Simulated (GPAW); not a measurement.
The system is LiBr.

```
Br Li
1.0
     0.00000    2.75065    2.75065
     2.75065    0.00000    2.75065
     2.75065    2.75065    0.00000
Br Li
1 1
Direct
  0.50000 0.50000 0.50000
  0.00000 0.00000 0.00000
```

Base run:

```yaml
Program: GPAW 26.7.0
Functional: PBE
Potentials_or_basis: GPAW PAW data sets (gpaw-data 1.2.1)
Cutoff: 600 eV
Basis: pw
k_mesh: 7 × 7 × 7
Occupations: fermi-dirac, width 0.05 eV
Spin: no spin polarisation
```

Its results: band gap on the k mesh 4.94 eV, direct; pressure 0.2 GPa.

Question: The run is repeated on the same cell with these changes: functional from PBE to LDA; potentials or basis from GPAW PAW data sets (gpaw-data 1.2.1) to the program's PAW data sets (release 1.2.1) made for this functional. What comes out?

Answer: Band gap on the k mesh 4.65 eV, direct; pressure -2.6 GPa.

Caveats: the cutoff is short for stress and forces, so pressures can be off by a GPa or more.

Wall time of the runs with 2 atoms in the input: LDA single point, 5.1 s on one thread of Intel Xeon 6975P-C (Granite Rapids); PBE single point, 5.5 s on one thread of Arm Neoverse V2. The times give a sense of scale, and aren't a controlled comparison. The hosts were shared with other jobs.
